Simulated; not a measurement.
## TiSi: energy along a strain

TiSi, Cmmm, a = 3.632 Å, b = 4.235 Å, c = 3.804 Å (as given, not relaxed at this level: -4.3 GPa). The structure is a Materials Project entry; whether it is the stable form wasn't checked. The program: PBEsol, PAW, 420 eV, Γ-centred 18×18×12 mesh on 2 atoms, Gaussian smearing 0.15 eV; no spin polarisation. Cell vectors (Å): 1.816 -2.118 0.000; 1.816 2.118 0.000; 0.000 0.000 3.804. The cell is strained by x per cent times the pattern (0 0 0 0 1 0) in the order xx yy zz yz xz xy (engineering shears), with fractional coordinates held. y is the free energy over the start, V0 = 14.630 Å³/atom. Symmetry makes y even in x. Points with a strain past 8.5 % were computed too (2) and aren't used here.

```tsv
x (%)	y (meV/atom)
-5.00	16.96
0.00	0.00
1.25	1.06
2.50	4.23
3.75	9.53
6.25	26.55
7.50	?
```

**Question.** Fit y = c2 x² + c4 x⁴ to the other rows, get the stiffness along the pattern, and predict the missing energy.

**Answer.** Least squares on the rows shown. y = 0.67637 x² + 8.4311×10⁻⁵ x⁴. The clamped-ion stiffness p·C·p = 2 × 6.764 eV × 160.2 / 14.630 Å³ = 148 GPa, which is C55 in these axes (second derivative at the start, which stands under stress). At x = 7.50 the fit asked for gives 38.31 meV/atom. The run gave 38.32 meV/atom, so the fit is 0.01 meV/atom too low, a small miss on the scale of the series.

The energy rises almost purely quadratically with this shear, and the small positive quartic term stiffens the lattice only slightly at the largest strains. Symmetry removes the odd terms: shears of opposite sign are equivalent, so lengthening of some interatomic contacts is paired with shortening of others. The resistance itself probably comes from directional Ti 3d–Si 3p hybridisation on top of metallic bonding, though an energy curve alone can't separate the two.

Holding the fractional coordinates costs nothing here. With one Ti and one Si per primitive cell in Cmmm, each atom sits on an inversion centre, and a homogeneous strain preserves it. No internal forces arise, so the clamped-ion stiffness of 148 GPa is also the relaxed-ion value for this shear within the same cell.

The close prediction at 7.50 shows that the curve is smooth just beyond the fitted range. The positive curvature means resistance to this one uniform shear, and leaves open the response to other strains and to phonons at finite wavevector.

Timing: 9 of the runs behind this (PBEsol single point; inputs of 2 atoms) took 7.9 to 38 s of wall time each (median 30 s), on one thread of AMD EPYC 7R43 (Zen 3) or Intel Xeon 6975P-C (Granite Rapids). Launch command: `dft run input.yaml --threads 1 --pin off --max-ram 2560MiB --backend cpu --events-out ev --progress --plain --runs-dir out`. The hosts were shared, so the times are rough. The program was a development build.
